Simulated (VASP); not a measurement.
Here is a VASP 6.6.1 calculation.

File INCAR:

```
SYSTEM = Na3P
  ALGO = Normal
  EDIFF = 1E-7
  ENCUT = 520
  GGA = PE
  ISIF = 2
  ISMEAR = -1
  LASPH = .TRUE.
  LCHARG = .TRUE.
  LELF = .TRUE.
  LREAL = .FALSE.
  LVHAR = .TRUE.
  LWAVE = .FALSE.
  NBANDS = 36
  NELM = 80
  PREC = Accurate
  SIGMA = 0.05
```

File KPOINTS:

```
k-points
0
G
  6 6 3
  0 0 0
```

POSCAR

```
Na3P
1.0
    4.9800000000      0.0000000000      0.0000000000
   -2.4900000000      4.3128065108      0.0000000000
    0.0000000000      0.0000000000      8.7970000000
P Na
2 6
Direct
    0.6614270000      0.3330760000      0.7497820000
    0.3436920000      0.6704380000      0.2453520000
    0.6618580000      0.3354950000      0.4164320000
    0.3339560000      0.6716670000      0.9172180000
    0.6637600000      0.3279650000      0.0932550000
    0.3237990000      0.6659230000      0.5835990000
   -0.0047630000      0.0050710000      0.7472670000
    0.0063230000      0.0055290000      0.2494560000
```

Potentials or basis: VASP PAW PBE potentials, release 64 (P, Na_pv).

Command:

```console
$ cat potpaw_PBE.64/P/POTCAR potpaw_PBE.64/Na_pv/POTCAR > POTCAR
$ mpirun -np 1 vasp_std > vasp.out
```

Problem. What does it give for the pressure?

Solution. 0.0 GPa.

Problem. Estimate the largest force.

Solution. 0.390 eV/Å.

Problem. Estimate the band gap on the k mesh.

Solution. 0.44 eV, direct.

Stress tensor (GPa, compression positive):
```
-0.16  0.12  0.00
 0.12 -0.28  0.04
 0.00  0.04  0.50
```

The PBE single point behind this (8 atoms in its input) needed 10 min (wall time) on one MPI rank of AMD EPYC 7R43 (Zen 3). The host was shared with other jobs, which can slow a run.
